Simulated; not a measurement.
# Sn: pressure against volume, part 2 of 2

How stiff is Sn, and at what volume does the pressure vanish? The cell is scaled evenly, atoms carried along, and solved with LAPW, PAW and all-electron datasets made for the crystal.

DFT r²SCAN; a Materials Project cell. «Crystal datasets» are all-electron PAW datasets made for this crystal. The steps go on from the part before.

## Step 7: Volume × 1.025, LAPW

input.yaml reads:

```yaml
crystal:
  lattice:
    - [0.0, 3.3121368811, 3.3121368811]
    - [3.3121368811, 0.0, 3.3121368811]
    - [3.3121368811, 3.3121368811, 0.0]
  atoms:
    - { symbol: Sn, position: [0.5, 0.5, 0.5] }
    - { symbol: Sn, position: [0.75, 0.75, 0.75] }
kpoints:
  mp_grid: { grid: [9, 9, 9] }
scf:
  occupations: { method: fermi_dirac, width: 0.08 }
hamiltonian:
  xc: r2scan
  pseudopotentials: { kind: all_electron, lapw: { basis_error: 0.001 } }
output:
  forces: true
  stress: true
  eigenvalues: true
```

Run with:

```bash
$ dft run input.yaml --threads 1 --pin off --max-ram 2048MiB --backend cpu --events-out ev --progress --plain --runs-dir out
```

What it wrote (excerpt; [...] marks lines left out):

```text
LAPW: plane waves up to 7.966 Å⁻¹, error target 1.0e-3 eV per atom; small_component_spin mean_spin; Sn in spheres of 1.434 Å, 22 of its electrons in bands, Dirac shells []
[...]
Pseudopotentials: kind: all_electron
Pseudopotential: Sn, LAPW, valence charge 22, Koelling and Harmon's equation, gaussian nucleus
Functional definition: r2SCAN
[...]
Crystal: 2 atoms, lattice volume = 72.670 Å³
Basis set: ecut = 241.75782852010855 eV, 609 PW (Γ), exchange–correlation at level 3
Bands: 27, of which v1, the nominal top of the filled ones, is band 22 counted from 1 (21 counted from 0)
Symmetry: 48 space group operations
Space group: Fd-3m (ITA 227), of the structure as read, at distance tolerance 4.2e-5 Å
k-points: 35 of 729
[...]
SCF iter   1: F=—  HF=-336225.596397 eV  |F-HF|=—  |Δ(HF+E_count)|=         —  Δρ=1.70e-2  dr2=2.72e-1  dr2_τ=3.64e-3  ethr=6.16e-4  ⟨swp⟩=3.0  Hψ=6066  notcnv=0
[...]
the basis was enlarged: its passes take 528.8 KiB over the memory plan, 1 of 1 planned eigensolver slots
[...]
SCF iter   6: F=-336225.655599 eV  HF=-336225.655599 eV  |F-HF|=1.25e-8  |Δ(HF+E_count)|=   4.10e-6  Δρ=2.73e-6  dr2=9.65e-9  dr2_τ=3.88e-8  ethr=5.19e-9  ⟨swp⟩=3.0  Hψ=2775  notcnv=0
[...]
SCF converged after 6 iterations
Free energy (F): -336225.655599 eV
[...]
E sigma→0 (E₀):  -336225.653759 eV
Entropy (-TS):   -0.003680 eV (-1.840 meV/atom)
Fermi energy:    9.171805 eV
[...]
--- Forces (eV/Å), atoms counted from 1 ---
  atom   1  Sn    -0.00000000    -0.00000000     0.00000000
  atom   2  Sn    -0.00000000    -0.00000000     0.00000000
[...]
--- Stress (GPa, compression-positive) ---
       -1.025432       0.000000      -0.000000
        0.000000      -1.025432      -0.000000
       -0.000000      -0.000000      -1.025432
  P = ⅓ Tr σ = -1.0254 GPa (-10.254 kbar)
--- Band table (eV; the first three rows and the last of 35) ---
[...]
```

Run time: 13 s. Hardware: 1 thread of Arm Neoverse V1, shared host.

Result: pressure -1.03 GPa; no gap.

## Step 8: Volume × 1.025, PAW

input.yaml, as its differences from that of step 7:

```diff
@@ -14,3 +14,3 @@
   xc: r2scan
-  pseudopotentials: { kind: all_electron, lapw: { basis_error: 0.001 } }
+  pseudopotentials: { kind: paw }
 output:
@@ -19 +19,2 @@
   eigenvalues: true
+  efg: { contact_densities: true }
```

Run with:

```bash
$ dft run input.yaml --threads 1 --pin off --max-ram 2048MiB --backend cpu --events-out ev --progress --plain --runs-dir out
```

What it wrote (excerpt; [...] marks lines left out):

```text
Sn: output.efg is read without spin–orbit coupling, which moves field gradients at and beside such atoms by some per cent and up to a factor of two; PAW files take it under magnetization.noncollinear and magnetization.spin_orbit
[...]
[... 3 set-up lines as earlier in the session ...]
[...]
Crystal: 2 atoms, lattice volume = 72.670 Å³
Basis set: ecut = 500 eV, 1837 PW (Γ), exchange–correlation on 144×144×144 points (64 copies of the dense FFT grid, shifted against one another)
Bands: 18, of which v1, the nominal top of the filled ones, is band 14 counted from 1 (13 counted from 0)
[... 2 set-up lines as earlier in the session ...]
k-points: 35 of 729
[...]
  atom   1  Sn     0.00000000    -0.00000000     0.00000000
  atom   2  Sn     0.00000000     0.00000000     0.00000000
[...]
--- Stress (GPa, compression-positive) ---
       -1.030764       0.000000      -0.000000
        0.000000      -1.030764       0.000000
       -0.000000      -0.000000      -1.030764
  P = ⅓ Tr σ = -1.0308 GPa (-10.308 kbar)
--- PAW observables at the nuclei: V_zz in 10²¹ V/m², potentials from the cell's mean, atoms counted from 1 ---
  atom   1  Sn V_zz =    +0.000000   η = 0.0000   by run symmetry: forbidden
            electrostatic potential = -8170.332608 V   contact ρ = 1235583.315868 e/Å³
  atom   2  Sn V_zz =    +0.000000   η = 0.0000   by run symmetry: forbidden
            electrostatic potential = -8170.332608 V   contact ρ = 1235583.315868 e/Å³
--- Band table (eV; the first three rows and the last of 35) ---
  k-point 0: bands = ["-15.3515", "-15.3515", "-15.3515", "-15.2961", "-15.2961", "-15.0198", "-15.0198", "-15.0198", "-15.0108", "-15.0108", "-3.7224", "6.1901", "7.0017", "7.0017", "7.0017", "9.2120", "9.2120", "9.2120"]
[...]
```

It took 7.9 s on 1 thread of Arm Neoverse V1, shared host.

Read from it: pressure -1.03 GPa; no gap.

## Step 9: Volume × 1.05, LAPW

input.yaml reads:

```yaml
crystal:
  lattice:
    - [0.0, 3.3388488159, 3.3388488159]
    - [3.3388488159, 0.0, 3.3388488159]
    - [3.3388488159, 3.3388488159, 0.0]
  atoms:
    - { symbol: Sn, position: [0.5, 0.5, 0.5] }
    - { symbol: Sn, position: [0.75, 0.75, 0.75] }
kpoints:
  mp_grid: { grid: [9, 9, 9] }
scf:
  occupations: { method: fermi_dirac, width: 0.08 }
hamiltonian:
  xc: r2scan
  pseudopotentials: { kind: all_electron, lapw: { basis_error: 0.001 } }
output:
  forces: true
  stress: true
  eigenvalues: true
```

Run with:

```bash
$ dft run input.yaml --threads 1 --pin off --max-ram 2048MiB --backend cpu --events-out ev --progress --plain --runs-dir out
```

What it wrote (excerpt; [...] marks lines left out):

```text
LAPW: plane waves up to 7.886 Å⁻¹, error target 1.0e-3 eV per atom; small_component_spin mean_spin; Sn in spheres of 1.446 Å, 22 of its electrons in bands, Dirac shells []
[...]
[... 3 set-up lines as earlier in the session ...]
[...]
Crystal: 2 atoms, lattice volume = 74.442 Å³
Basis set: ecut = 236.95518161294964 eV, 609 PW (Γ), exchange–correlation at level 3
Bands: 27, of which v1, the nominal top of the filled ones, is band 22 counted from 1 (21 counted from 0)
[... 2 set-up lines as earlier in the session ...]
k-points: 35 of 729
[...]
SCF iter   1: F=—  HF=-336225.578401 eV  |F-HF|=—  |Δ(HF+E_count)|=         —  Δρ=1.64e-2  dr2=2.62e-1  dr2_τ=3.90e-3  ethr=5.92e-4  ⟨swp⟩=3.0  Hψ=6069  notcnv=0
[...]
the basis was enlarged: its passes take 440.3 KiB over the memory plan, 1 of 1 planned eigensolver slots
[...]
SCF iter   7: F=-336225.639361 eV  HF=-336225.639361 eV  |F-HF|=9.90e-10  |Δ(HF+E_count)|=   3.36e-7  Δρ=1.77e-6  dr2=3.49e-9  dr2_τ=4.79e-10  ethr=1.51e-10  ⟨swp⟩=3.0  Hψ=2775  notcnv=0
[...]
SCF converged after 7 iterations
Free energy (F): -336225.639361 eV
[...]
E sigma→0 (E₀):  -336225.637203 eV
Entropy (-TS):   -0.004316 eV (-2.158 meV/atom)
Fermi energy:    8.815192 eV
[...]
--- Forces (eV/Å), atoms counted from 1 ---
  atom   1  Sn     0.00000000     0.00000000     0.00000000
  atom   2  Sn    -0.00000000     0.00000000     0.00000000
[...]
--- Stress (GPa, compression-positive) ---
       -1.874868       0.000000       0.000000
        0.000000      -1.874868       0.000000
        0.000000       0.000000      -1.874868
  P = ⅓ Tr σ = -1.8749 GPa (-18.749 kbar)
--- Band table (eV; the first three rows and the last of 35) ---
[...]
```

Wall time 14 s (1 thread of Arm Neoverse V1, shared host).

This run gives: pressure -1.87 GPa; no gap.

## Step 10: Volume × 1.05, PAW

input.yaml, as its differences from that of step 9:

```diff
@@ -14,3 +14,3 @@
   xc: r2scan
-  pseudopotentials: { kind: all_electron, lapw: { basis_error: 0.001 } }
+  pseudopotentials: { kind: paw }
 output:
@@ -19 +19,6 @@
   eigenvalues: true
+  efg: { contact_densities: true }
+  write_density: true
+  write_potential: true
+  elf: true
+  volumetric_format: npy
```

Run with:

```bash
$ dft run input.yaml --threads 1 --pin off --max-ram 2048MiB --backend cpu --events-out ev --progress --plain --runs-dir out
```

What it wrote (excerpt; [...] marks lines left out):

```text
Sn: output.efg is read without spin–orbit coupling, which moves field gradients at and beside such atoms by some per cent and up to a factor of two; PAW files take it under magnetization.noncollinear and magnetization.spin_orbit
[...]
[... 3 set-up lines as earlier in the session ...]
[...]
Crystal: 2 atoms, lattice volume = 74.442 Å³
Basis set: ecut = 500 eV, 1917 PW (Γ), exchange–correlation on 144×144×144 points (64 copies of the dense FFT grid, shifted against one another)
Bands: 18, of which v1, the nominal top of the filled ones, is band 14 counted from 1 (13 counted from 0)
[... 2 set-up lines as earlier in the session ...]
k-points: 35 of 729
[...]
  atom   1  Sn     0.00000000    -0.00000000     0.00000000
  atom   2  Sn     0.00000000    -0.00000000     0.00000000
[...]
--- Stress (GPa, compression-positive) ---
       -1.879613      -0.000000       0.000000
       -0.000000      -1.879613       0.000000
        0.000000      -0.000000      -1.879613
  P = ⅓ Tr σ = -1.8796 GPa (-18.796 kbar)
--- PAW observables at the nuclei: V_zz in 10²¹ V/m², potentials from the cell's mean, atoms counted from 1 ---
  atom   1  Sn V_zz =    -0.000000   η = 0.0000   by run symmetry: forbidden
            electrostatic potential = -8170.006791 V   contact ρ = 1235585.699738 e/Å³
  atom   2  Sn V_zz =    -0.000000   η = 0.0000   by run symmetry: forbidden
            electrostatic potential = -8170.006791 V   contact ρ = 1235585.699738 e/Å³
--- Band table (eV; the first three rows and the last of 35) ---
  k-point 0: bands = ["-15.5987", "-15.5987", "-15.5987", "-15.5463", "-15.5463", "-15.2873", "-15.2873", "-15.2873", "-15.2807", "-15.2807", "-3.8544", "5.7340", "6.7164", "6.7164", "6.7164", "8.9220", "8.9220", "8.9220"]
[...]
```

Run time: 10 s. Hardware: 1 thread of Arm Neoverse V1, shared host.

In short: pressure -1.88 GPa; no gap.

## Step 11: Volume × 1.05, crystal datasets

input.yaml, as its differences from that of step 10:

```diff
@@ -14,3 +14,3 @@
   xc: r2scan
-  pseudopotentials: { kind: paw }
+  pseudopotentials: { kind: all_electron, datasets: crystal }
 output:
@@ -20,5 +20 @@
   efg: { contact_densities: true }
-  write_density: true
-  write_potential: true
-  elf: true
-  volumetric_format: npy
```

Run with:

```bash
$ dft run input.yaml --threads 1 --pin off --max-ram 2048MiB --backend cpu --events-out ev --progress --plain --runs-dir out
```

What it wrote (excerpt; [...] marks lines left out):

```text
[...]
band count auto-derived: 19 (N_el = 28.0; filled up to band 14; 18 by the electrons, moments and atoms)
Sn: output.efg is read without spin–orbit coupling, which moves field gradients at and beside such atoms by some per cent and up to a factor of two; PAW files take it under magnetization.noncollinear and magnetization.spin_orbit
[...]
[... 3 set-up lines as earlier in the session ...]
[...]
Crystal: 2 atoms, lattice volume = 74.442 Å³
Basis set: ecut = 240 eV, 609 PW (Γ), exchange–correlation on 96×96×96 points (27 copies of the dense FFT grid, shifted against one another)
Bands: 19, of which v1, the nominal top of the filled ones, is band 14 counted from 1 (13 counted from 0)
[... 1 set-up line as earlier in the session ...]
[...]
  atom   1  Sn    -0.00000000     0.00000000    -0.00000000
  atom   2  Sn    -0.00000000     0.00000000    -0.00000000
[...]
--- Stress (GPa, compression-positive) ---
       -1.877501       0.000000      -0.000000
        0.000000      -1.877501       0.000000
       -0.000000       0.000000      -1.877501
  P = ⅓ Tr σ = -1.8775 GPa (-18.775 kbar)
--- PAW observables at the nuclei: V_zz in 10²¹ V/m², potentials from the cell's mean, atoms counted from 1 ---
  atom   1  Sn V_zz =    +0.000000   η = 0.0000   by run symmetry: forbidden
            electrostatic potential = -8169.917445 V   contact ρ = 1234213.154775 e/Å³
  atom   2  Sn V_zz =    -0.000000   η = 0.0000   by run symmetry: forbidden
            electrostatic potential = -8169.917445 V   contact ρ = 1234213.154775 e/Å³
--- Band table (eV; the first three rows and the last of 35) ---
  k-point 0: bands = ["-13.4434", "-13.4434", "-13.4434", "-13.3913", "-13.3913", "-13.1318", "-13.1318", "-13.1318", "-13.1255", "-13.1255", "-1.6938", "7.8975", "8.8709", "8.8709", "8.8709", "11.0773", "11.0773"]
[...]
```

Run time: 11 s. Hardware: 1 thread of Arm Neoverse V1, shared host.

Result: pressure -1.88 GPa; no gap.

## Step 12: Fits

The rows at scale 1 come from earlier runs of the unscaled cell with the same settings.

| method | volume (Å³/atom) | F above the lowest (meV/atom) | pressure (GPa) |
| --- | --- | --- | --- |
| LAPW | 33.676 | 12.5 | 2.43 |
| LAPW | 34.563 | 2.9 | 1.11 |
| LAPW | 35.449 | 0.0 | -0.04 |
| LAPW | 36.335 | 3.0 | -1.03 |
| LAPW | 37.221 | 11.1 | -1.87 |
| PAW | 33.676 | 12.5 | 2.42 |
| PAW | 34.563 | 2.8 | 1.10 |
| PAW | 35.449 | 0.0 | -0.05 |
| PAW | 36.335 | 3.0 | -1.03 |
| PAW | 37.221 | 11.2 | -1.88 |
| crystal datasets | 33.676 | – | 2.43 |
| crystal datasets | 35.449 | – | -0.04 |
| crystal datasets | 37.221 | – | -1.88 |

## Step 13: Summary of results

The summary covers parts 1 to 2.

| quantity | value |
| --- | --- |
| equilibrium volume (LAPW) | 35.416 Å³/atom |
| bulk modulus (LAPW) | 43 GPa |
| its pressure derivative (LAPW) | 4.9 |
| equilibrium volume (PAW) | 35.411 Å³/atom |
| bulk modulus (PAW) | 43 GPa |
| its pressure derivative (PAW) | 4.9 |

What this shows: By LAPW, the pressure vanishes at 35.42 Å³/atom (less than 0.1 % from the starting cell) and the bulk modulus there is 43 GPa (Birch-Murnaghan, third order). PAW's volume lies -0.01 % and its modulus less than 0.1 % from LAPW's. No thermal or zero-point expansion is included.
